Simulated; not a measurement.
## BeCo: how the free axis answers a strain

BeCo, Pm-3m, a = 2.573 Å. The structure is a COD entry; whether it is the stable form wasn't checked. The program: r2SCAN, PAW, 500 eV, Γ-centred 20×20×20 mesh on 2 atoms, Gaussian smearing 0.10 eV; collinear spin, largest moment 0.5 μB. Series: uniaxial strain along c, with a, b and atoms relaxed; x is the strain in per cent. y is the change of a in per cent of 2.573 Å.

```
x (%) y (%)
 -3.0   1.10
 -2.0   0.72
 -1.0   0.36
  0.0   0.00
  1.0      ?
  2.0  -0.62
  3.0  -0.93
```

Question: Fit y = c1 x + c2 x² to the other rows, say what c1 measures, and predict the missing y.

Answer: Least squares on the rows shown. y = −0.3378 x + 0.01001 x². So −c1 = 0.338 is Poisson's ratio for this pair of axes. At x = 1.0 the fit asked for gives -0.33 %. The run gave -0.31 %, so the fit is 0.02 % too low, a small miss on the scale of the series.

The state reached may not be the lowest one.

Cost: 7 of the runs behind this (inputs of 2 atoms) took 46 s to 3 min of wall time each (median 2.5 min), on one thread of Arm Neoverse V1 or Intel Xeon 6975P-C (Granite Rapids). The hosts were shared, and the program was a development build.
